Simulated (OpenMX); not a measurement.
# SiTe2 (P-3m1) in OpenMX: equation of state

Aim: energy against volume of SiTe2 in PBE, for its equilibrium volume and stiffness.

Everything below comes from runs of OpenMX 3.8.5. Logs are shortened: lines on timing, memory, paths and dates and some standing lists are left out, and cuts for length are marked.

## 1. The crystal as given

The structure is trigonal, space group P-3m1 (No. 164). The conventional cell has a = 3.800 Å, b = 3.800 Å, c = 7.079 Å, α = 90.00°, β = 90.00°, γ = 120.00°. Te (site symmetry 3m) has 3 Si at 2.72 Å as nearest neighbours. Si (site symmetry -3m) is surrounded by 6 Te at 2.72 Å.

The cell comes from a database or a generator and needn't be the stable form of this composition.

## 2. Single point, PBE, 28.93 Å³/atom (volume scaled by 0.98)

Input file SiTe2.dat:

```
System.CurrrentDirectory             ./
System.Name                          SiTe2
DATA.PATH                            ./DFT_DATA13
level.of.stdout                      1
level.of.fileout                     0
Species.Number                       2
<Definition.of.Atomic.Species
  Te  Te7.0-s3p2d2f1         Te_PBE13
  Si  Si7.0-s2p2d1           Si_PBE13
Definition.of.Atomic.Species>

Atoms.Number                         3
Atoms.SpeciesAndCoordinates.Unit     FRAC
<Atoms.SpeciesAndCoordinates
    1  Te    0.6666666667    0.3333333333    0.2265916000   8.000  8.000
    2  Te    0.3333333333    0.6666666667    0.7734084000   8.000  8.000
    3  Si    0.0000000000    0.0000000000    0.0000000000   2.000  2.000
Atoms.SpeciesAndCoordinates>

Atoms.UnitVectors.Unit               Ang
<Atoms.UnitVectors
     3.7749630912    0.0000000000    0.0000000000
    -1.8874815455    3.2692139353    0.0000000000
     0.0000000000    0.0000000000    7.0315743215
Atoms.UnitVectors>

scf.XcType                           GGA-PBE
scf.SpinPolarization                 off
scf.ElectronicTemperature            580.226
scf.maxIter                          100
scf.EigenvalueSolver                 band
scf.Kgrid                            9 9 5
scf.Mixing.Type                      rmm-diisk
scf.Init.Mixing.Weight               0.05
scf.Min.Mixing.Weight                0.001
scf.Max.Mixing.Weight                0.3
scf.Mixing.History                   25
scf.Mixing.StartPulay                8
scf.criterion                        1.0e-8
MD.Type                              nomd
scf.Ngrid                            45 45 96
scf.energycutoff                     500.0
```

Potentials or basis: OpenMX 2013 PBE set, Te7.0-s3p2d2f1, Si7.0-s2p2d1, fixed grid of 45 × 45 × 96 points.

Started as:

```bash
> openmx SiTe2.dat -nt 1 > SiTe2.std
```

SiTe2.out:

```text
Required cutoff energy (Ryd) for 3D-grids = 520.8184
      Used cutoff energy (Ryd) for 3D-grids = 523.6492, 523.6492, 515.1568
  Num. of grids of a-, b-, and c-axes = 45, 45, 96

  Num.Grid1.    45
  Num.Grid2.    45
  Num.Grid3.    96

  Cell_Volume =    585.605477188384 (Bohr^3)
  GridVol     =      0.003012373854 (Bohr^3)
  Cell vectors (bohr) of the grid cell (gtv)
    gtv_a =  0.158525463541,  0.000000000000,  0.000000000000
    gtv_b = -0.079262731767,  0.137287078572,  0.000000000000
    gtv_c =  0.000000000000,  0.000000000000,  0.138414049333
    |gtv_a| =  0.158525463541
    |gtv_b| =  0.158525463538
    |gtv_c| =  0.138414049333

***********************************************************

***********************************************************
                  SCF history at MD= 1
***********************************************************

   SCF=   1  NormRD=  1.000000000000  Uele= -35.458744473147
   SCF=   2  NormRD=  1.768268111430  Uele= -35.442898405821
   SCF=   3  NormRD=  1.732370792664  Uele= -35.439005738661
   SCF=   4  NormRD=  0.911660949669  Uele= -35.352301124689
   SCF=   5  NormRD=  0.566760162791  Uele= -35.361211077148
   SCF=   6  NormRD=  0.384154178937  Uele= -35.394037607940
   SCF=   7  NormRD=  0.269250107045  Uele= -35.427839498483
   SCF=   8  NormRD=  0.191070245229  Uele= -35.456026083700
   SCF=   9  NormRD=  0.020428834151  Uele= -35.536432715970
   SCF=  10  NormRD=  0.018558759165  Uele= -35.538446604468
   SCF=  11  NormRD=  0.001571074790  Uele= -35.536006673228
   SCF=  12  NormRD=  0.000224605887  Uele= -35.536046079496
   SCF=  13  NormRD=  0.000015297374  Uele= -35.536044700238
   SCF=  14  NormRD=  0.000002985365  Uele= -35.536051636895
   SCF=  15  NormRD=  0.000000269816  Uele= -35.536052382642
   SCF=  16  NormRD=  0.000000022649  Uele= -35.536052197939
   SCF=  17  NormRD=  0.000000006524  Uele= -35.536052197374

***********************************************************
        Total energy (Hartree) at MD = 1
***********************************************************

  Uele.        -35.536052197374

  Ukin.        127.780794085982
  UH0.       -1386.686051920580
  UH1.           0.032428532706
  Una.        -100.906743697986
  Unl.         -31.532939737572
  Uxc0.        -17.192293751253
  Uxc1.        -17.192293751253
  Ucore.      1223.867739343134
  Uhub.          0.000000000000
  Ucs.           0.000000000000
  Uzs.           0.000000000000
  Uzo.           0.000000000000
  Uef.           0.000000000000
  UvdW           0.000000000000
  Utot.       -201.829360896822

  Note:
[... 19 lines left out ...]
  (see also PRB 72, 045121(2005) for the energy contributions)

  Chemical potential (Hartree)      -0.153001996881

***********************************************************
           Eigenvalues (Hartree) of SCF KS-eq.
***********************************************************

   Chemical Potential (Hatree) =  -0.15300199688113
   Number of States            =  36.00000000000000
   Eigenvalues
              Up-spin           Down-spin

   kloop=0
   k1=  -0.44444 k2=  -0.44445 k3=  -0.40000

    1   -1.49802607603373  -1.49802607603373
    2   -1.49794522837789  -1.49794522837789
    3   -1.49765707127002  -1.49765707127002
    4   -1.49752569364300  -1.49752569364300
    5   -1.49647148604894  -1.49647148604894
    6   -1.49645491285266  -1.49645491285266
[... 17 lines left out ...]
   24    0.11506098728003   0.11506098728003
   25    0.17927808840890   0.17927808840890
   [... 40 higher levels ...]

   kloop=1
   k1=  -0.44444 k2=  -0.44445 k3=  -0.20000

    1   -1.49802635165273  -1.49802635165273
    2   -1.49794568979188  -1.49794568979188
    3   -1.49765687086016  -1.49765687086016
    4   -1.49752652407430  -1.49752652407430
    5   -1.49646864578984  -1.49646864578984
    6   -1.49646032190271  -1.49646032190271
[... 17 lines left out ...]
   24    0.13681872173678   0.13681872173678
   25    0.17629205896814   0.17629205896814
   [... 40 higher levels ...]

   [... 200 further k-points ...]

   kloop=202
   k1=   0.00000 k2=  -0.00000 k3=   0.00000

    1   -1.49805845732216  -1.49805845732216
    2   -1.49793202987612  -1.49793202987612
    3   -1.49787183042257  -1.49787183042257
    4   -1.49774523821140  -1.49774523821140
    5   -1.49632767971778  -1.49632767971778
    6   -1.49630572431332  -1.49630572431332
[... 17 lines left out ...]
   24    0.09489305181864   0.09489305181864
   25    0.09498992157841   0.09498992157841
   [... 40 higher levels ...]

***********************************************************
                   Mulliken populations
***********************************************************

  Total spin moment (muB)   0.000000000

                    Up spin      Down spin     Sum           Diff
      1   Te      8.318759704  8.318759704  16.637519409   0.000000000
      2   Te      8.318759704  8.318759704  16.637519409   0.000000000
      3   Si      1.362480591  1.362480591   2.724961183   0.000000000

 Sum of MulP: up   =    18.00000 down          =    18.00000
              total=    36.00000 ideal(neutral)=    36.00000

  Decomposed Mulliken populations

    1   Te          Up spin      Down spin     Sum           Diff
            multiple
  s           0    0.964952155  0.964952155   1.929904310   0.000000000
   sum over m      0.964952155  0.964952155   1.929904310   0.000000000
  s           1   -0.000161220 -0.000161220  -0.000322441   0.000000000
   sum over m     -0.000161220 -0.000161220  -0.000322441   0.000000000
  s           2   -0.003986747 -0.003986747  -0.007973494   0.000000000
   sum over m     -0.003986747 -0.003986747  -0.007973494   0.000000000
   sum over m+mul  0.960804188  0.960804188   1.921608376   0.000000000
  px          0    0.679750951  0.679750951   1.359501902   0.000000000
  py          0    0.680348206  0.680348206   1.360696413   0.000000000
  pz          0    0.735720331  0.735720331   1.471440662   0.000000000
   sum over m      2.095819489  2.095819489   4.191638977   0.000000000
  px          1   -0.000338356 -0.000338356  -0.000676712   0.000000000
  py          1   -0.000344749 -0.000344749  -0.000689498   0.000000000
  pz          1   -0.001357071 -0.001357071  -0.002714142   0.000000000
   sum over m     -0.002040176 -0.002040176  -0.004080351   0.000000000
   sum over m+mul  2.093779313  2.093779313   4.187558626   0.000000000
  d3z^2-r^2   0    1.000275657  1.000275657   2.000551314   0.000000000
  dx^2-y^2    0    1.000189144  1.000189144   2.000378287   0.000000000
  dxy         0    1.000212449  1.000212449   2.000424898   0.000000000
  dxz         0    1.000327973  1.000327973   2.000655947   0.000000000
  dyz         0    1.000326944  1.000326944   2.000653888   0.000000000
   sum over m      5.001332167  5.001332167  10.002664334   0.000000000
  d3z^2-r^2   1    0.032741167  0.032741167   0.065482333   0.000000000
  dx^2-y^2    1    0.048811563  0.048811563   0.097623126   0.000000000
  dxy         1    0.048757864  0.048757864   0.097515728   0.000000000
  dxz         1    0.046847041  0.046847041   0.093694082   0.000000000
  dyz         1    0.046846430  0.046846430   0.093692860   0.000000000
   sum over m      0.224004064  0.224004064   0.448008129   0.000000000
   sum over m+mul  5.225336232  5.225336232  10.450672463   0.000000000
  f5z^2-3r^2  0    0.001318862  0.001318862   0.002637723   0.000000000
  f5xz^2-xr^2 0    0.008418079  0.008418079   0.016836159   0.000000000
  f5yz^2-yr^2 0    0.008403217  0.008403217   0.016806435   0.000000000
  fzx^2-zy^2  0    0.006904219  0.006904219   0.013808439   0.000000000
  fxyz        0    0.006907843  0.006907843   0.013815686   0.000000000
  fx^3-3*xy^2 0    0.005084273  0.005084273   0.010168546   0.000000000
  f3yx^2-y^3  0    0.001803478  0.001803478   0.003606956   0.000000000
   sum over m      0.038839972  0.038839972   0.077679944   0.000000000
   sum over m+mul  0.038839972  0.038839972   0.077679944   0.000000000

    2   Te          Up spin      Down spin     Sum           Diff
            multiple
  s           0    0.964952155  0.964952155   1.929904310   0.000000000
   sum over m      0.964952155  0.964952155   1.929904310   0.000000000
  s           1   -0.000161220 -0.000161220  -0.000322441   0.000000000
   sum over m     -0.000161220 -0.000161220  -0.000322441   0.000000000
  s           2   -0.003986747 -0.003986747  -0.007973494   0.000000000
   sum over m     -0.003986747 -0.003986747  -0.007973494   0.000000000
   sum over m+mul  0.960804188  0.960804188   1.921608376   0.000000000
  px          0    0.679750951  0.679750951   1.359501902   0.000000000
  py          0    0.680348206  0.680348206   1.360696413   0.000000000
  pz          0    0.735720331  0.735720331   1.471440662   0.000000000
   sum over m      2.095819489  2.095819489   4.191638977   0.000000000
  px          1   -0.000338356 -0.000338356  -0.000676712   0.000000000
  py          1   -0.000344749 -0.000344749  -0.000689498   0.000000000
  pz          1   -0.001357071 -0.001357071  -0.002714142   0.000000000
   sum over m     -0.002040176 -0.002040176  -0.004080351   0.000000000
   sum over m+mul  2.093779313  2.093779313   4.187558626   0.000000000
  d3z^2-r^2   0    1.000275657  1.000275657   2.000551314   0.000000000
  dx^2-y^2    0    1.000189144  1.000189144   2.000378287   0.000000000
  dxy         0    1.000212449  1.000212449   2.000424898   0.000000000
  dxz         0    1.000327973  1.000327973   2.000655947   0.000000000
  dyz         0    1.000326944  1.000326944   2.000653888   0.000000000
   sum over m      5.001332167  5.001332167  10.002664334   0.000000000
  d3z^2-r^2   1    0.032741167  0.032741167   0.065482333   0.000000000
  dx^2-y^2    1    0.048811563  0.048811563   0.097623126   0.000000000
  dxy         1    0.048757864  0.048757864   0.097515728   0.000000000
  dxz         1    0.046847041  0.046847041   0.093694082   0.000000000
  dyz         1    0.046846430  0.046846430   0.093692860   0.000000000
   sum over m      0.224004064  0.224004064   0.448008129   0.000000000
   sum over m+mul  5.225336232  5.225336232  10.450672463   0.000000000
  f5z^2-3r^2  0    0.001318862  0.001318862   0.002637723   0.000000000
  f5xz^2-xr^2 0    0.008418079  0.008418079   0.016836159   0.000000000
  f5yz^2-yr^2 0    0.008403217  0.008403217   0.016806435   0.000000000
  fzx^2-zy^2  0    0.006904219  0.006904219   0.013808439   0.000000000
  fxyz        0    0.006907843  0.006907843   0.013815686   0.000000000
  fx^3-3*xy^2 0    0.005084273  0.005084273   0.010168546   0.000000000
  f3yx^2-y^3  0    0.001803478  0.001803478   0.003606956   0.000000000
   sum over m      0.038839972  0.038839972   0.077679944   0.000000000
   sum over m+mul  0.038839972  0.038839972   0.077679944   0.000000000

    3   Si          Up spin      Down spin     Sum           Diff
            multiple
  s           0    0.498799687  0.498799687   0.997599375   0.000000000
   sum over m      0.498799687  0.498799687   0.997599375   0.000000000
  s           1    0.018564403  0.018564403   0.037128805   0.000000000
   sum over m      0.018564403  0.018564403   0.037128805   0.000000000
   sum over m+mul  0.517364090  0.517364090   1.034728180   0.000000000
  px          0    0.222035198  0.222035198   0.444070395   0.000000000
  py          0    0.222189445  0.222189445   0.444378890   0.000000000
  pz          0    0.230980469  0.230980469   0.461960939   0.000000000
   sum over m      0.675205112  0.675205112   1.350410223   0.000000000
  px          1   -0.008130573 -0.008130573  -0.016261145   0.000000000
  py          1   -0.008121961 -0.008121961  -0.016243921   0.000000000
  pz          1   -0.010077421 -0.010077421  -0.020154842   0.000000000
   sum over m     -0.026329954 -0.026329954  -0.052659909   0.000000000
   sum over m+mul  0.648875157  0.648875157   1.297750315   0.000000000
  d3z^2-r^2   0    0.016881575  0.016881575   0.033763150   0.000000000
  dx^2-y^2    0    0.031462256  0.031462256   0.062924512   0.000000000
  dxy         0    0.031448518  0.031448518   0.062897036   0.000000000
  dxz         0    0.058213187  0.058213187   0.116426373   0.000000000
  dyz         0    0.058235809  0.058235809   0.116471617   0.000000000
   sum over m      0.196241344  0.196241344   0.392482688   0.000000000
   sum over m+mul  0.196241344  0.196241344   0.392482688   0.000000000

***********************************************************
       xyz-coordinates (Ang) and forces (Hartree/Bohr)
***********************************************************

<coordinates.forces
  3
    1    Te     1.88748   1.08974   1.59330  -0.000002089686  0.000007608764  0.009978431181
    2    Te    -0.00000   2.17948   5.43828   0.000002089737 -0.000007608764 -0.009978431181
    3    Si     0.00000   0.00000   0.00000  -0.000000000051 -0.000000000000  0.000000000001
coordinates.forces>

***********************************************************
       Fractional coordinates of the final structure
***********************************************************

     1     Te     0.66666666670000   0.33333333330000   0.22659160000000
     2     Te     0.33333333330000   0.66666666670000   0.77340840000000
     3     Si     0.00000000000000   0.00000000000000   0.00000000000000
```

Wall time 3.9 min (1 thread of Intel Xeon Platinum 8488C (Sapphire Rapids), shared host); peak memory 1.3 GiB.

What came out:

| Property | Result |
| --- | --- |
| Free energy | -5492.0678 eV |
| Largest force | 0.513 eV/Å |
| Band gap on the k mesh | none (metal or under the smearing width) |
| Mulliken charges | Te -0.64; Si +1.28 e |

Caveat: the basis has few d functions beyond the semicore shells, which can make volumes several per cent too large; Mulliken charges move with the basis; this functional lacks dispersion, which binds the layers, so the pressure and a relaxed spacing across them are unreliable; the basis of atomic orbitals isn't converged, which shifts pressures, moduli and gaps.

## 3. Single point, PBE, 30.11 Å³/atom (volume scaled by 1.02)

SiTe2.dat, as its differences from that of step 2:

```diff
@@ -21,5 +21,5 @@
 <Atoms.UnitVectors
-     3.7749630912    0.0000000000    0.0000000000
-    -1.8874815455    3.2692139353    0.0000000000
-     0.0000000000    0.0000000000    7.0315743215
+     3.8256397838    0.0000000000    0.0000000000
+    -1.9128198918    3.3131012384    0.0000000000
+     0.0000000000    0.0000000000    7.1259691332
 Atoms.UnitVectors>
```

Potentials or basis: OpenMX 2013 PBE set, Te7.0-s3p2d2f1, Si7.0-s2p2d1, fixed grid of 45 × 45 × 96 points.

Started as:

```bash
> openmx SiTe2.dat -nt 1 > SiTe2.std
```

Wall time 4.1 min (1 thread of Intel Xeon Platinum 8488C (Sapphire Rapids), shared host); peak memory 1.3 GiB.

Results (log left out):

```
Free energy            : -5492.0958 eV
Largest force          : 0.178 eV/Å
Band gap on the k mesh : none (metal or under the smearing width)
Mulliken charges       : Te -0.62; Si +1.23 e
```

Caveat: the basis has few d functions beyond the semicore shells, which can make volumes several per cent too large; Mulliken charges move with the basis; this functional lacks dispersion, which binds the layers, so the pressure and a relaxed spacing across them are unreliable; the basis of atomic orbitals isn't converged, which shifts pressures, moduli and gaps.

## 4. Single point, PBE, 28.34 Å³/atom (volume scaled by 0.96)

SiTe2.dat, as its differences from that of step 3:

```diff
@@ -21,5 +21,5 @@
 <Atoms.UnitVectors
-     3.8256397838    0.0000000000    0.0000000000
-    -1.9128198918    3.3131012384    0.0000000000
-     0.0000000000    0.0000000000    7.1259691332
+     3.7491063681    0.0000000000    0.0000000000
+    -1.8745531840    3.2468213562    0.0000000000
+     0.0000000000    0.0000000000    6.9834113420
 Atoms.UnitVectors>
```

Started as:

```bash
> openmx SiTe2.dat -nt 1 > SiTe2.std
```

Wall time 4.3 min (1 thread of Intel Xeon Platinum 8488C (Sapphire Rapids), shared host); peak memory 1.3 GiB.

Results (log left out):

```yaml
Free_energy: -5492.0328 eV
Largest_force: 0.712 eV/Å
Band_gap_on_the_k_mesh: none (metal or under the smearing width)
Mulliken_charges: Te -0.65; Si +1.30 e
```

Caveat: the basis has few d functions beyond the semicore shells, which can make volumes several per cent too large; Mulliken charges move with the basis; this functional lacks dispersion, which binds the layers, so the pressure and a relaxed spacing across them are unreliable; the basis of atomic orbitals isn't converged, which shifts pressures, moduli and gaps.

[end of part 1 of 2]
